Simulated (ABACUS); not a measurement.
LaSb:

```
La Sb
1.0
     0.00000    3.24500    3.24500
     3.24500    0.00000    3.24500
     3.24500    3.24500    0.00000
La Sb
1 1
Direct
  0.00000 0.00000 0.00000
  0.50000 0.50000 0.50000
```

| Item | Value |
| --- | --- |
| Program | ABACUS 3.10.1 |
| Task | single point |
| Functional | PBEsol |
| Potentials or basis | PseudoDojo NC SR 0.4.1 PBEsol standard |
| Cutoff | 1510 eV |
| Density cutoff | 6041 eV |
| Basis | plane waves |
| k mesh | 7 × 7 × 7 |
| Occupations | fermi-dirac, width 0.05 eV |
| Spin | no spin polarisation |

On this cell: pressure -1.0 GPa; largest force zero by symmetry; band gap on the k mesh none (metal or under the smearing width).

The same run follows on a disturbed copy (atoms moved at random, drawn with an rms of 0.05 Å):

```
CELL_PARAMETERS angstrom
0.00000 3.24500 3.24500
3.24500 0.00000 3.24500
3.24500 3.24500 0.00000
ATOMIC_POSITIONS crystal
La 0.99346 0.99185 0.01629
Sb 0.49396 0.49807 0.50221
```

Task: What changes?

Result: The energy (extrapolated to zero smearing) moves by +2.7 meV/atom; pressure -0.9 GPa; largest force 0.194 eV/Å; band gap on the k mesh none (metal or under the smearing width).

Forces on the atoms (eV/Å):
```
La  -0.089 -0.154  0.076
Sb   0.089  0.154 -0.076
```

Stress tensor (GPa, compression positive):
```
-0.96 -0.03  0.01
-0.03 -0.89  0.02
 0.01  0.02 -0.97
```

Of two timed runs behind this (PBEsol single point; inputs of 2 atoms), the shorter needed 21 s of wall time and the longer 2.9 min, on 4 MPI ranks of Intel Xeon Platinum 8488C (Sapphire Rapids). Launch command: `OMP_NUM_THREADS=1 mpirun -np 4 abacus > log`. The hosts were shared, so the times are rough.
